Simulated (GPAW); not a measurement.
Wanted: an ASE script for a GPAW 26.7.0 run.

| Property | Result |
| --- | --- |
| Task | relaxation of cell and atoms |
| Functional | PBEsol |
| Potentials or basis | PAW data sets generated in the run's folder for this functional |
| Cutoff | 600 eV |
| Basis | pw |
| k mesh | 9 × 9 × 9 |
| Occupations | fermi-dirac, width 0.05 eV |
| Spin | no spin polarisation |
| Target pressure | 10 GPa |
| Maxiter | 150 |
| Optimizer | BFGS |
| Fmax | 0.02 eV/Å |
| Max steps | 60 |
| Target pressure | 10 GPa |
| Convergence | density=1e-05 forces=0.0001 |

Crystal: ZrS.

```
CELL_PARAMETERS angstrom
0.00000 2.62500 2.62500
2.62500 0.00000 2.62500
2.62500 2.62500 0.00000
ATOMIC_POSITIONS crystal
Zr 0.00000 0.00000 0.00000
S 0.50000 0.50000 0.50000
```

The input as run:

run.py

```python
from ase import Atoms
from ase.filters import FrechetCellFilter
from ase.io import write
from ase.optimize import BFGS
from ase.units import GPa
from gpaw import GPAW, PW, setup_paths

setup_paths.insert(0, '.')

atoms = Atoms(['Zr', 'S'],
              cell=[[0.0, 2.625, 2.625],
                    [2.625, 0.0, 2.625],
                    [2.625, 2.625, 0.0]],
              scaled_positions=[[0.0, 0.0, 0.0],
                                [0.5, 0.5, 0.5]],
              pbc=True)

calc = GPAW(mode=PW(600),
            xc='PBEsol',
            kpts={'size': (9, 9, 9), 'gamma': True},
            occupations={'name': 'fermi-dirac', 'width': 0.05},
            nbands=19,
            convergence={'density': 1e-05, 'forces': 0.0001},
            maxiter=150,
            txt='gpaw.txt')
atoms.calc = calc
opt = BFGS(FrechetCellFilter(atoms, scalar_pressure=10 * GPa), trajectory='relax.traj', logfile='-')
done = opt.run(fmax=0.02, steps=60)
calc.write('gs.gpw')
write('result.traj', atoms)
print('Converged:', done)
print('Cell:', atoms.cell.cellpar().round(4))
print('Volume:', round(atoms.get_volume(), 4))
print(atoms.get_scaled_positions().round(5))
```

Potentials or basis: PAW data sets generated in the run's folder for this functional, pw.

Run with:

```bash
$ gpaw-setup -f PBEsol S Zr
$ OMP_NUM_THREADS=1 python run.py
```

Results of the run:

- Relaxed volume: 16.19 Å³/atom
- Relaxed cell: a = 3.578 Å, b = 3.578 Å, c = 3.578 Å, α = 60.00°, β = 60.00°, γ = 60.00°
- Space group after relaxing (to 0.05 Å): Fm-3m (No. 225)
- Energy change on relaxing (the enthalpy is what falls): +8.1 meV/atom
- Ionic steps: 4
- Pressure after relaxing: 9.9 GPa
- Band gap on the k mesh: none (metal or under the smearing width)

Caveat: the real-space grid changes only in steps as the cell moves.

Run time: 61 s on 1 thread of Arm Neoverse V2, on a shared host, peak memory 0.2 GiB.
